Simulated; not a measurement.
Wanted: the native input for a run.

```yaml
Task: relaxation of cell and atoms
Functional: PBEsol
Potentials_or_basis: all-electron LAPW, scalar-relativistic
Basis_error_allowed: 0.002 eV/atom
k_mesh: 8 × 8 × 8
Occupations: fermi-dirac, width 0.05 eV
Spin: no spin polarisation
```

Ga2AsP:

```
CELL_PARAMETERS angstrom
1.96511 1.13456 6.41726
-1.96511 1.13456 6.41726
0.00000 -2.26911 6.41726
ATOMIC_POSITIONS crystal
As 0.87507 0.87507 0.87507
Ga 0.49751 0.49751 0.49751
Ga 0.00244 0.00244 0.00244
P 0.37498 0.37498 0.37498
```

The cell comes from a database or a generator and needn't be the stable form of this composition.

These files were run (other wordings do the same):

input.yaml

```yaml
crystal:
  lattice:
    - [1.965109438, 1.134556463, 6.4172648725]
    - [-1.965109438, 1.134556463, 6.4172648725]
    - [0.0, -2.269112926, 6.4172648725]
  atoms:
    - { symbol: As, position: [0.87506653, 0.87506653, 0.87506653] }
    - { symbol: Ga, position: [0.49750896, 0.49750896, 0.49750896] }
    - { symbol: Ga, position: [0.0024443, 0.0024443, 0.0024443] }
    - { symbol: P, position: [0.37498022, 0.37498022, 0.37498022] }
kpoints:
  mp_grid: { grid: [8, 8, 8] }
scf:
  occupations: { method: fermi_dirac, width: 0.05 }
hamiltonian:
  xc: pbesol
  pseudopotentials: { kind: all_electron, lapw: { basis_error: 0.002 } }
output:
  forces: true
  stress: true
relax:
  f_tol: 0.01
  max_steps: 60
  cell: {}
```

Potentials or basis: all-electron LAPW, scalar-relativistic.

The run is started by

```bash
$ dft run input.yaml --threads 2 --pin off --max-ram 8192MiB --backend cpu --events-out ev --progress --plain --runs-dir out
```

Results of the run:

The relaxed volume is 21.34 Å³/atom. The relaxed cell is a = 6.796 Å, b = 6.796 Å, c = 6.796 Å, α = 33.55°, β = 33.55°, γ = 33.55°, the space group after relaxing (to 0.05 Å) is R3m (No. 160) and the energy gained by relaxing is 0.2 meV/atom. The ionic steps are 4 and the pressure after relaxing is 0.0 GPa. The band gap on the k mesh is 0.96 eV.

It took 2.6 min on 2 threads of Arm Neoverse V1, on a shared host, peak memory 0.74 GiB.
